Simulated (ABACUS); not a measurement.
# Ac in ABACUS: convergence with k mesh

Input of the first run (k mesh 1 × 1 × 1); the others differ in this setting and in those tied to it:

Contents of INPUT:

```
INPUT_PARAMETERS
suffix              Ac
calculation         scf
basis_type          lcao
pseudo_dir          ./
orbital_dir         ./
symmetry            1
dft_functional      pbesol
ecutwfc             100
pseudo_rcut         10
nspin               1
nbands              15
ks_solver           genelpa
smearing_method     gauss
smearing_sigma      0.00734986
scf_thr             1e-07
scf_nmax            100
mixing_type         broyden
mixing_beta         0.7
cal_force           1
cal_stress          1
out_mul             1
```

Contents of STRU:

```
ATOMIC_SPECIES
Ac 227.0277 Ac.upf

NUMERICAL_ORBITAL
Ac_confined-atom_8au_3s2p3d1f.orb

LATTICE_CONSTANT
1.8897261246

LATTICE_VECTORS
0.0000000000 2.6555000000 2.6555000000
2.6555000000 0.0000000000 2.6555000000
2.6555000000 2.6555000000 0.0000000000

ATOMIC_POSITIONS
Direct

Ac
0.0
1
0.0000000000 0.0000000000 0.0000000000 1 1 1
```

KPT

```
K_POINTS
0
Gamma
1 1 1 0 0 0
```

Potentials or basis: PseudoDojo NC SR 0.4.1 PBE standard, unnamed-code NC actinides, DZP LCAO (the cutoffs set its grid).

Launch:

```sh
$ OMP_NUM_THREADS=1 mpirun -np 4 abacus > log
```

Hardware: 4 MPI ranks on Intel(R) Xeon(R) 6975P-C (Granite Rapids), with other jobs on the host.

```tsv
k mesh	energy less the tightest run, at zero smearing (meV/atom)	pressure (GPa)	SCF cycles	CPU time (s)
1 × 1 × 1	2453.60	79.27	7	13
2 × 2 × 2	-2294.73	-7.49	7	15
3 × 3 × 3	-297.38	0.83	7	17
4 × 4 × 4	132.19	4.98	7	12
6 × 6 × 6	-0.01	5.50	7	12
7 × 7 × 7	-44.71	4.04	7	10
8 × 8 × 8	1.56	4.29	7	11
10 × 10 × 10	10.73	4.82	7	11
12 × 12 × 12	0.00	4.62	7	13
```

Not settled before the last step: the energy (to 1 meV/atom), the pressure (to 0.1 GPa). Meshes of other sizes hit other points, so gaps and Fermi surfaces needn't settle smoothly. The tightest run that finished is the yardstick and may itself not be fully converged.

Caveat, for the tightest run too: the atomic orbitals were generated for these runs and aren't a published set; the potentials were made for another functional, which shifts forces and pressure; spin-orbit coupling is left out, which moves the levels of the heavy elements; the basis of atomic orbitals isn't converged, which shifts pressures, moduli and gaps.
